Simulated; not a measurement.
FeI2:

```
CELL_PARAMETERS angstrom
4.04000 0.00000 0.00000
-2.02000 3.49874 0.00000
0.00000 0.00000 6.75000
ATOMIC_POSITIONS crystal
I 0.66667 0.33333 0.75000
I 0.33333 0.66667 0.25000
Fe 0.00000 0.00000 0.00000
```

Base run:

| Property | Result |
| --- | --- |
| Program | unnamed code |
| Functional | PBEsol |
| Potentials or basis | built-in PAW |
| Cutoff | 420 eV (not typed: the program's choice for these potentials) |
| k mesh | 8 × 8 × 4 |
| Occupations | fermi-dirac, width 0.05 eV |
| Spin | collinear spin, ferromagnetic start |
| Starting moments | [0.0, 0.0, 3.0] μB |

Its results: band gap on the k mesh none (metal or under the smearing width); pressure -3.7 GPa; net moment 4.00 μB per cell; site moments I +0.16; Fe +3.47 μB; largest force 0.758 eV/Å.

The run is repeated on the same cell with these changes: functional from PBEsol to PBE; occupations from fermi-dirac, width 0.05 eV to gaussian, width 0.029 eV. What comes out?

Band gap on the k mesh none (metal or under the smearing width); pressure -1.2 GPa; net moment 4.00 μB per cell; site moments I +0.16; Fe +3.48 μB; largest force 0.586 eV/Å.

Caveats: the cell's inner coordinates are idealised or old, which leaves forces on the atoms; this functional lacks dispersion, which binds the layers, so the pressure and a relaxed spacing across them are unreliable; semilocal functionals often make such compounds metallic where correlation or magnetic order opens a gap, which also shifts bond lengths; spin-orbit coupling is left out, which moves the levels of the heavy elements (some runs); the PAW data sets come from PBE, with cores solved anew for the run's functional, which leaves a small shift of forces and pressure (some runs).

Wall time of the runs with 3 atoms in the input: PBE single point, 12 s on 2 threads of Arm Neoverse V1; PBEsol band structure, 34 s on 2 threads of Intel Xeon Platinum 8175M (Skylake/Cascade Lake). Launch command: `dft run input.yaml --threads 2 --pin off --max-ram 5632MiB --backend cpu --events-out ev --progress --plain --runs-dir out`. This isn't a like-for-like benchmark. The hosts were shared, and the program was a development build.
